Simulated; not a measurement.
# CaGe2: a trial structure relaxed

Where does CaGe2 go from the start given, structure listed in a database for this formula (R-3m, No. 166)?

Computed with an electronic-structure code (DFT PBE, scalar-relativistic, plane waves, PAW, unless a step's input says otherwise).

### 1 The structure to begin with

Symmetry: R-3m, No. 166, trigonal system. The conventional cell has a = 3.975 Å, b = 3.975 Å, c = 15.743 Å, α = 90.00°, β = 90.00°, γ = 120.00°. Ca (site symmetry -3m) has 8 Ge at 3.09 to 3.17 Å as nearest neighbours. Ge (site symmetry 3m) has 3 Ge at 2.54 Å as nearest neighbours.

Coordinates:

```cif
data_structure
_symmetry_space_group_name_H-M 'R-3m:H'
_symmetry_Int_Tables_number 166
_cell_length_a 3.9754
_cell_length_b 3.9754
_cell_length_c 15.7428
_cell_angle_alpha 90.000
_cell_angle_beta 90.000
_cell_angle_gamma 120.000
_cell_volume 215.46
loop_
_atom_site_label
_atom_site_type_symbol
_atom_site_symmetry_multiplicity
_atom_site_Wyckoff_symbol
_atom_site_fract_x
_atom_site_fract_y
_atom_site_fract_z
_atom_site_occupancy
Ca1 Ca 3 a 0.00000 0.00000 0.00000 1
Ge1 Ge 6 c 0.66667 0.33333 0.13186 1
```

### 2 A first look at the start

input.yaml

```yaml
crystal:
  lattice:
    - [1.9876862757, 1.1475912063, 5.24761059]
    - [-1.9876862757, 1.1475912063, 5.24761059]
    - [0.0, -2.2951824126, 5.24761059]
  atoms:
    - { symbol: Ca, position: [0.0, 0.0, 0.0] }
    - { symbol: Ge, position: [0.798524, 0.798524, 0.798524] }
    - { symbol: Ge, position: [0.201476, 0.201476, 0.201476] }
basis:
  ecutwfc: 420
kpoints:
  mp_grid: { grid: [6, 6, 6] }
hamiltonian:
  xc: pbe
scf:
  occupations: { method: gaussian, width: 0.1 }
  lower_state_search: "off"
output:
  forces: true
  stress: true
  eigenvalues: true
```

Started as:

```bash
> dft run input.yaml --threads 1 --pin off --max-ram 2560MiB --backend cpu --events-out ev --progress --plain --runs-dir out
```

What it wrote, shortened:

```text
Warning: RAYON_NUM_THREADS=1 ignored (pool sized by the plan → 1); use --threads N
[...]
Pseudopotentials: kind: paw
Pseudopotential: Ca, paw, valence charge 10, recommended cutoff 420 eV (normal), Ca.paw
Pseudopotential: Ge, paw, valence charge 14, recommended cutoff 420 eV (normal), Ge.paw
Functional definition: PBE
[...]
Crystal: 3 atoms, lattice volume = 71.820 Å³
Basis set: ecut = 420 eV, 1433 PW (Γ), FFT grids on a1−a3, a2−a3, a3, exchange–correlation on 54×54×80 points (8 copies of the dense FFT grid, shifted against one another)
Bands: 23, of which v1, the nominal top of the filled ones, is band 19 counted from 1 (18 counted from 0)
Symmetry: 12 space group operations
Space group: R-3m (ITA 166), of the structure as read, at distance tolerance 4.2e-5 Å
k-points: 32 of 216
[...]
SCF iter   1: F=—  HF=-10408.259690 eV  |F-HF|=—  |Δ(HF+E_count)|=         —  Δρ=1.48e-3  dr2=3.65e-3  ethr=1.77e-3  ⟨swp⟩=6.7  Hψ=3513  notcnv=0
[...]
SCF iter   8: F=-10408.259941 eV  HF=-10408.259941 eV  |F-HF|=2.48e-9  |Δ(HF+E_count)|=   2.67e-8  Δρ=2.83e-6  dr2=1.61e-8  ethr=2.63e-10  ⟨swp⟩=4.3  Hψ=2415  notcnv=0
[...]
SCF converged after 8 iterations
Free energy (F): -10408.259941 eV
[...]
E sigma→0 (E₀):  -10408.258161 eV
Entropy (-TS):   -0.003561 eV (-1.187 meV/atom)
Fermi energy:    8.753243 eV
[...]
--- Forces (eV/Å), atoms counted from 1 ---
  atom   1  Ca     0.00000000     0.00000000     0.00000000
  atom   2  Ge    -0.00000000     0.00000000    -0.19571785
  atom   3  Ge     0.00000000    -0.00000000     0.19571785
[...]
--- Stress (GPa, compression-positive) ---
        1.472711      -0.000000      -0.000000
       -0.000000       1.472711      -0.000000
       -0.000000      -0.000000       1.060019
  P = ⅓ Tr σ = 1.3351 GPa (13.351 kbar)
--- Band table (eV; the first three rows and the last of 32) ---
  k-point 0: bands = ["-32.5734", "-15.7972", "-15.7972", "-15.7350", "-15.7350", "-15.6638", "-15.6067", "-15.5939", "-15.5939", "-15.5462", "-15.5462", "-13.6121", "-13.5714", "-13.5714", "-2.9340", "3.7262", "6.2825", "7.9239", "7.9239", "9.8246", "11.5755", "11.5755", "12.0077"]
[...]
```

Run time: 2.8 s. Hardware: 1 thread of Arm Neoverse V2, shared host; peak memory 0.34 GiB.

Read-out: pressure 1.3 GPa, largest force 0.20 eV/Å, gap on this mesh none (metal). By this gap the next run takes a mesh of 12×12×12.

### 3 Relaxing cell and atoms

input.yaml, as its differences from that of step 2:

```diff
@@ -12,3 +12,3 @@
 kpoints:
-  mp_grid: { grid: [6, 6, 6] }
+  mp_grid: { grid: [12, 12, 12] }
 hamiltonian:
@@ -17,3 +17,2 @@
   occupations: { method: gaussian, width: 0.1 }
-  lower_state_search: "off"
 output:
@@ -22 +21,6 @@
   eigenvalues: true
+relax:
+  adjacent_minimum: "off"
+  f_tol: 0.01
+  max_steps: 80
+  cell: { stress_tol: 0.05 }
```

Started as:

```bash
> dft run input.yaml --threads 1 --pin off --max-ram 2560MiB --backend cpu --events-out ev --progress --plain --runs-dir out
```

What it wrote:

```text
Warning: RAYON_NUM_THREADS=1 ignored (pool sized by the plan → 1); use --threads N
basis.fft_grid_basis auto: the FFT boxes are laid along the combinations [[1, 0, -1], [0, 1, -1], [0, 0, 1]] of the cell's own vectors, 3.975, 3.975 and 5.728 Å long. The dense box has 27×27×40 points. Along the cell's own vectors, as sized, it would have 40×40×40, 2.19 times as many. Of the 12 symmetry operations that the crystal satisfies within crystal.symmetry.tolerance (time reversal apart; of a slab, those that keep its plane) the dense box along the cell's own vectors carries 12, and the one as laid loses 8 of those. basis.fft_grid_basis: typed keeps the cell's own vectors: state it where this run's energies or levels are differenced outside the engine with another run's, or held beside a run that keeps those vectors.
Engine: dft, aarch64-unknown-linux-gnu
[... 4 set-up lines as earlier in the session ...]
  parameter kappa = 0.804
  parameter beta = 0.06672455060314922
  exchange = pbe_x(kappa = kappa, mu = beta*pi^2/3)
  correlation = pbe_c(beta = beta)
Crystal: 3 atoms, lattice volume = 71.820 Å³
Basis set: ecut = 420 eV, 1433 PW (Γ), FFT grids on a1−a3, a2−a3, a3, exchange–correlation on 54×54×80 points (8 copies of the dense FFT grid, shifted against one another)
Bands: 23, of which v1, the nominal top of the filled ones, is band 19 counted from 1 (18 counted from 0)
[... 2 set-up lines as earlier in the session ...]
k-points: 189 of 1728
Non-local potential: Ca, projectors of the file, l = 0: 3, l = 1: 2, l = 2: 2
Non-local potential: Ge, projectors of the file, l = 0: 2, l = 1: 2, l = 2: 3, l = 3: 1
PAW form: soft (Blöchl's): semilocal exchange-correlation on the pseudo side does not see the compensation charge
PAW one-centre angular grid: Ca, 110 points (default); XC on 64 Gauss nodes
PAW one-centre angular grid: Ge, 590 points (default); XC on 64 Gauss nodes
Initial density: superposition of atomic densities (neutral atoms: chi_scale 0, normalization atom), corrected by the library's trained network
Initial wavefunctions: pseudopotential atomic-orbital guess
Functional: x = pbe(κ = 0.804, μ = 0.2195149727645171), c = pbe(β = 0.06672455060314922)
SCF iter   1: F=—  HF=-10408.293357 eV  |F-HF|=—  |Δ(HF+E_count)|=         —  Δρ=1.34e-3  dr2=2.36e-3  ethr=1.77e-3  ⟨swp⟩=6.8  Hψ=21037  notcnv=0
preconditioner: auto → Kerker (q_TF=auto, 2.454 Å⁻¹)  [metal: Δε(μ)=0.019 eV  Ē_g=20.898 eV  σ=0.100 eV  W_gap=0.11  n_scr=22 (ndim 8)  ℏωp=26.3 eV  f_vac=0.000  D(μ)=0.62/eV (n_scr^D=2)]
SCF iter   2: F=—  HF=-10408.293648 eV  |F-HF|=—  |Δ(HF+E_count)|=   2.91e-4  Δρ=8.67e-4  dr2=7.98e-4  ethr=6.21e-6  ⟨swp⟩=2.0  Hψ=6690  notcnv=0
SCF iter   3: F=—  HF=-10408.293756 eV  |F-HF|=—  |Δ(HF+E_count)|=   1.08e-4  Δρ=3.07e-4  dr2=2.26e-4  ethr=2.10e-6  ⟨swp⟩=2.9  Hψ=7960  notcnv=0
SCF iter   4: F=—  HF=-10408.293732 eV  |F-HF|=—  |Δ(HF+E_count)|=   2.38e-5  Δρ=1.57e-4  dr2=6.14e-5  ethr=5.94e-7  ⟨swp⟩=2.2  Hψ=7743  notcnv=0
SCF iter   5: F=—  HF=-10408.293742 eV  |F-HF|=—  |Δ(HF+E_count)|=   9.47e-6  Δρ=1.08e-4  dr2=2.49e-5  ethr=1.62e-7  ⟨swp⟩=2.8  Hψ=7483  notcnv=0
SCF iter   6: F=—  HF=-10408.293739 eV  |F-HF|=—  |Δ(HF+E_count)|=   3.32e-6  Δρ=2.81e-5  dr2=2.12e-6  ethr=6.55e-8  ⟨swp⟩=2.0  Hψ=5107  notcnv=0
SCF iter   7: F=—  HF=-10408.293738 eV  |F-HF|=—  |Δ(HF+E_count)|=   4.50e-7  Δρ=1.03e-5  dr2=3.18e-7  ethr=5.59e-9  ⟨swp⟩=2.0  Hψ=5041  notcnv=0
SCF iter   8: F=-10408.293738 eV  HF=-10408.293738 eV  |F-HF|=7.06e-9  |Δ(HF+E_count)|=   7.71e-8  Δρ=3.32e-6  dr2=2.21e-8  ethr=2.63e-10  ⟨swp⟩=5.0  Hψ=16461  notcnv=0
SCF 1 converged in 8 iterations: F = -10408.293738 eV  dr2 = 2.21e-8
relax step   1: F+E_penalty+E_count = -10408.29373809 eV  Δ(F+E_penalty+E_count) = +0.000e0 eV  max|allowed force component| = 1.855e-1 eV/Å  Δτ_max = 0.0000 Å  P = +1.278 GPa  Ω = 71.820 Å³  (8 SCF iters, dr2 threshold 1.00e-7 eV, accepted)
Crystal: 3 atoms, lattice volume = 73.297 Å³
Basis set: ecut = 420 eV, 1457 PW (Γ), FFT grids on a1−a3, a2−a3, a3, exchange–correlation on 54×54×80 points (8 copies of the dense FFT grid, shifted against one another)
Initial density: handed on by an earlier stage of this run
Initial wavefunctions: those handed on with the density
iter 1 solved again at ethr=7.12e-6 eV; its pass at ethr=3.10e-3 eV (dr2=2.70e-3 eV) is discarded
SCF iter   1: F=—  HF=-10408.302246 eV  |F-HF|=—  |Δ(HF+E_count)|=         —  Δρ=1.17e-3  dr2=2.67e-3  ethr=7.12e-6  ⟨swp⟩=2.0  Hψ=24540  notcnv=0
preconditioner: auto → Kerker (q_TF=auto, 2.445 Å⁻¹)  [metal: Δε(μ)=0.052 eV  Ē_g=20.855 eV  σ=0.100 eV  W_gap=0.29  n_scr=22 (ndim 8)  ℏωp=26.0 eV  f_vac=0.002  D(μ)=0.60/eV (n_scr^D=2)]
SCF iter   2: F=—  HF=-10408.301871 eV  |F-HF|=—  |Δ(HF+E_count)|=   3.74e-4  Δρ=7.75e-4  dr2=1.33e-3  ethr=7.03e-6  ⟨swp⟩=1.3  Hψ=4422  notcnv=0
SCF iter   3: F=—  HF=-10408.301559 eV  |F-HF|=—  |Δ(HF+E_count)|=   3.13e-4  Δρ=2.63e-4  dr2=1.06e-4  ethr=3.49e-6  ⟨swp⟩=2.1  Hψ=5478  notcnv=0
SCF iter   4: F=—  HF=-10408.301563 eV  |F-HF|=—  |Δ(HF+E_count)|=   3.84e-6  Δρ=1.42e-4  dr2=2.61e-5  ethr=2.80e-7  ⟨swp⟩=2.0  Hψ=7754  notcnv=0
SCF iter   5: F=—  HF=-10408.301563 eV  |F-HF|=—  |Δ(HF+E_count)|=   7.52e-7  Δρ=4.88e-5  dr2=3.09e-6  ethr=6.86e-8  ⟨swp⟩=2.9  Hψ=7718  notcnv=0
SCF iter   6: F=-10408.301565 eV  HF=-10408.301565 eV  |F-HF|=1.18e-7  |Δ(HF+E_count)|=   1.66e-6  Δρ=1.09e-5  dr2=9.11e-8  ethr=7.89e-10  ⟨swp⟩=3.3  Hψ=15892  notcnv=0
the search or the solves at the SCF's close seem to have found levels that the self-consistency loop had missed (the run counts 2). By its estimate they hold under 1e-12 electrons; where the run keeps them, the occupations were computed again with them
SCF 2 converged in 6 iterations: F = -10408.301565 eV  dr2 = 9.11e-8
relax step   2: F+E_penalty+E_count = -10408.30156503 eV  Δ(F+E_penalty+E_count) = -7.827e-3 eV  max|allowed force component| = 3.032e-5 eV/Å  Δτ_max = 0.0100 Å  P = +0.041 GPa  Ω = 73.297 Å³  energy of the carried Pulay correction = -1.733e-4 eV  (6 SCF iters, dr2 threshold 3.00e-7 eV, accepted)
Crystal: 3 atoms, lattice volume = 73.419 Å³
Basis set: ecut = 420 eV, 1451 PW (Γ), FFT grids on a1−a3, a2−a3, a3, exchange–correlation on 54×54×80 points (8 copies of the dense FFT grid, shifted against one another)
iter 1 solved again at ethr=4.01e-8 eV; its pass at ethr=3.10e-3 eV (dr2=1.52e-5 eV) is discarded
SCF iter   1: F=—  HF=-10408.301707 eV  |F-HF|=—  |Δ(HF+E_count)|=         —  Δρ=1.53e-4  dr2=1.57e-5  ethr=4.01e-8  ⟨swp⟩=3.0  Hψ=25207  notcnv=0
preconditioner: auto → Kerker (q_TF=auto, 2.445 Å⁻¹)  [metal: Δε(μ)=0.049 eV  Ē_g=20.829 eV  σ=0.100 eV  W_gap=0.27  n_scr=22 (ndim 8)  ℏωp=26.0 eV  f_vac=0.001  D(μ)=0.60/eV (n_scr^D=2)]
SCF iter   2: F=—  HF=-10408.301738 eV  |F-HF|=—  |Δ(HF+E_count)|=   3.11e-5  Δρ=1.00e-4  dr2=7.41e-6  ethr=4.01e-8  ⟨swp⟩=1.0  Hψ=4347  notcnv=0
SCF iter   3: F=—  HF=-10408.301738 eV  |F-HF|=—  |Δ(HF+E_count)|=   4.63e-7  Δρ=1.31e-5  dr2=1.63e-7  ethr=1.95e-8  ⟨swp⟩=2.0  Hψ=5280  notcnv=0
SCF iter   4: F=-10408.301738 eV  HF=-10408.301738 eV  |F-HF|=9.51e-8  |Δ(HF+E_count)|=   4.11e-8  Δρ=7.23e-6  dr2=6.03e-8  ethr=2.24e-10  ⟨swp⟩=4.6  Hψ=15954  notcnv=0
SCF 3 converged in 4 iterations: F = -10408.301738 eV  dr2 = 6.03e-8
relax step   3: F+E_penalty+E_count = -10408.30173811 eV  Δ(F+E_penalty+E_count) = -1.731e-4 eV  max|allowed force component| = 1.748e-2 eV/Å  Δτ_max = 0.0003 Å  P = -0.024 GPa  Ω = 73.419 Å³  energy of the carried Pulay correction = -1.875e-4 eV  (4 SCF iters, dr2 threshold 8.50e-8 eV, accepted)
Crystal: 3 atoms, lattice volume = 73.371 Å³
iter 1 solved again at ethr=1.18e-8 eV; its pass at ethr=3.10e-3 eV (dr2=4.48e-6 eV) is discarded
SCF iter   1: F=—  HF=-10408.301743 eV  |F-HF|=—  |Δ(HF+E_count)|=         —  Δρ=9.01e-5  dr2=4.49e-6  ethr=1.18e-8  ⟨swp⟩=2.2  Hψ=23333  notcnv=0
preconditioner: auto → Kerker (q_TF=auto, 2.445 Å⁻¹)  [metal: Δε(μ)=0.049 eV  Ē_g=20.827 eV  σ=0.100 eV  W_gap=0.27  n_scr=22 (ndim 8)  ℏωp=26.0 eV  f_vac=0.001  D(μ)=0.60/eV (n_scr^D=2)]
SCF iter   2: F=—  HF=-10408.301774 eV  |F-HF|=—  |Δ(HF+E_count)|=   3.11e-5  Δρ=5.07e-5  dr2=1.46e-6  ethr=1.18e-8  ⟨swp⟩=2.9  Hψ=7646  notcnv=0
SCF iter   3: F=—  HF=-10408.301773 eV  |F-HF|=—  |Δ(HF+E_count)|=   2.98e-7  Δρ=1.18e-5  dr2=1.13e-7  ethr=3.84e-9  ⟨swp⟩=3.0  Hψ=7577  notcnv=0
SCF iter   4: F=-10408.301773 eV  HF=-10408.301773 eV  |F-HF|=3.18e-9  |Δ(HF+E_count)|=   6.31e-8  Δρ=4.17e-6  dr2=1.10e-8  ethr=5.03e-11  ⟨swp⟩=4.0  Hψ=15742  notcnv=0
SCF 4 converged in 4 iterations: F = -10408.301773 eV  dr2 = 1.10e-8
relax step   4: F+E_penalty+E_count = -10408.30177337 eV  Δ(F+E_penalty+E_count) = -3.526e-5 eV  max|allowed force component| = 8.686e-4 eV/Å  Δτ_max = 0.0013 Å  P = -0.006 GPa  Ω = 73.371 Å³  energy of the carried Pulay correction = -1.819e-4 eV  (4 SCF iters, dr2 threshold 1.91e-8 eV, accepted)
Initial wavefunctions: pseudopotential atomic-orbital guess (no wavefunctions were taken with the density)
iter 1 solved again at ethr=4.69e-7 eV; its pass at ethr=3.10e-3 eV (dr2=1.78e-4 eV) is discarded
SCF iter   1: F=—  HF=-10408.297166 eV  |F-HF|=—  |Δ(HF+E_count)|=         —  Δρ=6.60e-4  dr2=8.88e-6  ethr=4.69e-7  ⟨swp⟩=3.0  Hψ=31120  notcnv=0
preconditioner: auto → Kerker (q_TF=auto, 2.445 Å⁻¹)  [metal: Δε(μ)=0.051 eV  Ē_g=20.830 eV  σ=0.100 eV  W_gap=0.28  n_scr=22 (ndim 8)  ℏωp=26.0 eV  f_vac=0.001  D(μ)=0.60/eV (n_scr^D=2)]
SCF iter   2: F=—  HF=-10408.300774 eV  |F-HF|=—  |Δ(HF+E_count)|=   3.61e-3  Δρ=3.34e-4  dr2=1.72e-6  ethr=2.34e-8  ⟨swp⟩=2.0  Hψ=5283  notcnv=0
SCF iter   3: F=—  HF=-10408.301939 eV  |F-HF|=—  |Δ(HF+E_count)|=   1.16e-3  Δρ=3.82e-5  dr2=6.94e-8  ethr=4.54e-9  ⟨swp⟩=2.0  Hψ=5270  notcnv=0
SCF iter   4: F=—  HF=-10408.301954 eV  |F-HF|=—  |Δ(HF+E_count)|=   1.49e-5  Δρ=3.35e-6  dr2=1.61e-8  ethr=1.83e-10  ⟨swp⟩=2.9  Hψ=7721  notcnv=0
SCF iter   5: F=—  HF=-10408.301954 eV  |F-HF|=—  |Δ(HF+E_count)|=   1.80e-8  Δρ=2.16e-6  dr2=8.08e-9  ethr=4.23e-11  ⟨swp⟩=2.0  Hψ=7750  notcnv=0
SCF iter   6: F=—  HF=-10408.301954 eV  |F-HF|=—  |Δ(HF+E_count)|=   2.57e-9  Δρ=3.89e-7  dr2=2.18e-10  ethr=2.13e-11  ⟨swp⟩=2.0  Hψ=5298  notcnv=0
SCF iter   7: F=—  HF=-10408.301954 eV  |F-HF|=—  |Δ(HF+E_count)|=  1.20e-10  Δρ=1.43e-7  dr2=4.00e-11  ethr=1.00e-12  ⟨swp⟩=6.0  Hψ=18050  notcnv=0
SCF iter   8: F=-10408.301954 eV  HF=-10408.301954 eV  |F-HF|=3.64e-12  |Δ(HF+E_count)|=  7.28e-12  Δρ=3.71e-8  dr2=2.83e-12  ethr=1.00e-12  ⟨swp⟩=5.0  Hψ=16824  notcnv=0
SCF 5 converged in 8 iterations: F = -10408.301954 eV  dr2 = 2.83e-12
relax step   5: F+E_penalty+E_count = -10408.30195401 eV  Δ(F+E_penalty+E_count) = -1.806e-4 eV  max|allowed force component| = 8.805e-4 eV/Å  Δτ_max = 0.0000 Å  P = -0.005 GPa  Ω = 73.371 Å³  stress off target by 5.47e-3 GPa  SCF on the basis re-selected at this cell (its energy is not comparable with the rows above)  (8 SCF iters)
basis re-selected at this cell: Δ(F+E_penalty+E_count) = -1.806e-4 eV, ΔP = +0.001 GPa vs the last step (what re-selecting the basis moved, of the pressure what is left beyond the Pulay correction that the steps carried, after the strain that the cell walked since its last selection, with what the two solves' SCF thresholds leave and, on support functions, any second-order correction that the steps lacked; it is no measure of the basis error at this ecutwfc). This SCF's stress stands 5.47e-3 GPa from its target on what of the cell is left free (relax.cell.stress_tol is 5.00e-2 GPa) and its largest allowed force component is 8.81e-4 eV/Å (relax.f_tol is 1.00e-2 eV/Å): within both
SCF converged after 8 iterations
Free energy (F): -10408.301954 eV
Harris-Foulkes:  -10408.301954 eV  (|F-HF|=3.64e-12)
Internal energy: -10408.298951 eV  (E = F + TS)
E sigma→0 (E₀):  -10408.300453 eV
Entropy (-TS):   -0.003003 eV (-1.001 meV/atom)
Fermi energy:    8.530286 eV
--- Per-component energies (eV) ---
  E_band       = -429.879508
  E_kinetic    = 500.887828
  E_local      = -5821.054284  (includes V_loc(G=0)·N_el)
  E_nonlocal   = 898.877730
  E_hartree    = 2490.108357
  E_xc         = -288.774237
  E_vxc        = -300.913857  (∫ρ·V_xc dr)
  E_paw        = -4896.640100  (= ΣΔE_a)
  E_vpaw       = -687.894208  (= ΣTr[D̂ρ^β])
  E_aug_tail   = 0.000636  (compensation charges beyond the density's cutoff)
  E_ewald      = -3291.704882
  E_smearing   = -0.003003  (= −TS)
  E_closure    = -0.000000  (closes the sum)
  Σ components = -10408.301954   (vs F -10408.301954, Δ=0.00e0)
--- Forces (eV/Å), atoms counted from 1 ---
  atom   1  Ca     0.00000000     0.00000000    -0.00000000
  atom   2  Ge     0.00000000     0.00000000    -0.00088055
  atom   3  Ge    -0.00000000    -0.00000000     0.00088055
  max |Σ_I F_I| component: 9.25e-18 eV/Å
--- Stress (GPa, compression-positive) ---
       -0.004771       0.000000      -0.000000
        0.000000      -0.004771      -0.000000
       -0.000000      -0.000000      -0.005469
  P = ⅓ Tr σ = -0.0050 GPa (-0.050 kbar)
--- Band table (eV; the first three rows and the last of 189) ---
  k-point 0: bands = ["-32.8659", "-16.0444", "-16.0444", "-15.9879", "-15.9879", "-15.9196", "-15.8653", "-15.8598", "-15.8598", "-15.8139", "-15.8139", "-13.8951", "-13.8658", "-13.8658", "-3.0192", "3.4369", "6.0538", "7.6757", "7.6757", "9.4880", "11.3003", "11.3003", "11.6909"]
  k-point 1: bands = ["-32.8654", "-16.0450", "-16.0427", "-15.9860", "-15.9847", "-15.9195", "-15.8684", "-15.8617", "-15.8599", "-15.8147", "-15.8140", "-13.8938", "-13.8723", "-13.8672", "-2.9388", "3.3690", "6.1544", "7.1301", "7.5501", "9.9189", "11.0141", "11.0900", "11.6309"]
  k-point 2: bands = ["-32.8641", "-16.0460", "-16.0374", "-15.9813", "-15.9760", "-15.9189", "-15.8779", "-15.8674", "-15.8592", "-15.8172", "-15.8142", "-13.8907", "-13.8896", "-13.8710", "-2.7011", "3.1335", "6.2107", "6.5147", "7.2415", "9.9919", "10.4828", "11.0421", "11.9611"]
  k-point 188: bands = ["-32.8657", "-16.0443", "-16.0443", "-15.9859", "-15.9859", "-15.9182", "-15.8660", "-15.8613", "-15.8613", "-15.8139", "-15.8139", "-13.9082", "-13.8673", "-13.8673", "-2.7313", "2.0755", "8.1687", "8.1687", "8.6249", "9.8202", "9.9652", "9.9652", "10.0474"]
--- Relaxed structure (4 steps of the walk, 4 accepted, 1 SCFs on fresh bases) ---
  F+E_penalty+E_count = -10408.30195401 eV   max|allowed force component| = 8.805e-4 eV/Å   (the final SCF, on the basis selected at the relaxed cell)
  cell:  # Å, volume = 73.3710 Å³
    - [2.006310312432265, 1.1583437989606902, 5.261839061229945]
    - [-2.006310312432265, 1.1583437989606902, 5.261839061229945]
    - [7.29349934106765e-33, -2.3166875979213812, 5.261839061229945]
  atoms:
    - { symbol: Ca, position: [7.34608826552856e-20, 7.346088265528555e-20, 7.346088265528551e-20] }
    - { symbol: Ge, position: [0.7978240742756552, 0.7978240742756552, 0.797824074275655] }
    - { symbol: Ge, position: [0.20217592572434487, 0.20217592572434487, 0.20217592572434484] }
```

Wall time 78 s (1 thread of Arm Neoverse V2, shared host); peak memory 0.53 GiB.

Relaxation path:

| step | energy from step 1 (eV/cell) | largest force component (eV/Å) | pressure (GPa) | volume (Å³) |
| --- | --- | --- | --- | --- |
| 1 | 0.0000 | 0.1855 | 1.28 | 71.82 |
| 2 | -0.0078 | 0.0000 | 0.04 | 73.30 |
| 3 | -0.0080 | 0.0175 | -0.02 | 73.42 |
| 4 | -0.0080 | 0.0009 | -0.01 | 73.37 |
| 5 | -0.0082 | 0.0009 | -0.01 | 73.37 |

Step 1 is the start. Step 5 repeats the geometry before it on a plane-wave basis chosen anew for that cell, so its energy need not be comparable with the rows above.

Lengths and angles in the start's conventional setting:

|  | before | after | change |
| --- | --- | --- | --- |
| a (Å) | 3.975 | 4.013 | +0.9 % |
| b (Å) | 3.975 | 4.013 | +0.9 % |
| c (Å) | 15.743 | 15.786 | +0.3 % |
| volume (Å³/atom) | 23.94 | 24.46 | +2.2 % |
| shortest distance (Å) | 2.543 | 2.574 | +1.2 % |
| space group (0.01 Å) | R-3m | R-3m | same |

Forces and stress were held to the start's 12 operations: a distortion of lower symmetry was not tested.

(Part 1 of 2 ends here.)
